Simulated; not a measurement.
## CuO (Tenorite): the effect of target pressure

The system is CuO (Tenorite).

```
Cu O
1.0
     2.34185   -1.71130    0.00000
     2.34185    1.71130    0.00000
    -0.85003    0.00000    5.05787
Cu O
2 2
Direct
  0.50000 0.00000 0.50000
  0.00000 0.50000 0.00000
  0.41840 0.58160 0.75000
  0.58160 0.41840 0.25000
```

Alike in all runs:

| Property | Result |
| --- | --- |
| Program | unnamed code |
| Task | relaxation of cell and atoms |
| Functional | r2SCAN |
| Potentials or basis | built-in PAW |
| Cutoff | 500 eV (not typed: the program's choice for these potentials) |
| k mesh | 10 × 10 × 5 |
| Occupations | fermi-dirac, width 0.05 eV |
| Spin | no spin polarisation |

Each run relaxes the cell or the atoms first.

One run gave: relaxed volume 8.85 Å³/atom. Which target pressure did it use?
A. 2 GPa
B. 5 GPa
C. 20 GPa
D. 0 GPa
E. 10 GPa

C.

| target pressure | relaxed volume (Å³/atom) |
| --- | --- |
| 0 GPa | 10.73 |
| 2 GPa | 10.60 |
| 5 GPa | 10.41 |
| 10 GPa | 9.54 |
| 20 GPa | 8.85 |
| 30 GPa | 8.40 |

Caveats: the plane-wave basis is chosen anew once the cell has moved, so the energies of steps on either side of that aren't comparable; the run has no spin polarisation; the PAW data sets come from PBE, with cores solved anew for the run's functional, which leaves a small shift of forces and pressure; the volume moved by over 15 % (some runs).

Cost: 6 timed runs behind this (r2SCAN cell relaxation; inputs of 4 atoms) took 73 s to 4.2 min of wall time each (median 2.2 min), on 2 threads of Arm Neoverse V2. Launch command: `dft run input.yaml --threads 2 --pin off --max-ram 5632MiB --backend cpu --events-out ev --progress --plain --runs-dir out`. The hosts were shared, and the program was a development build.
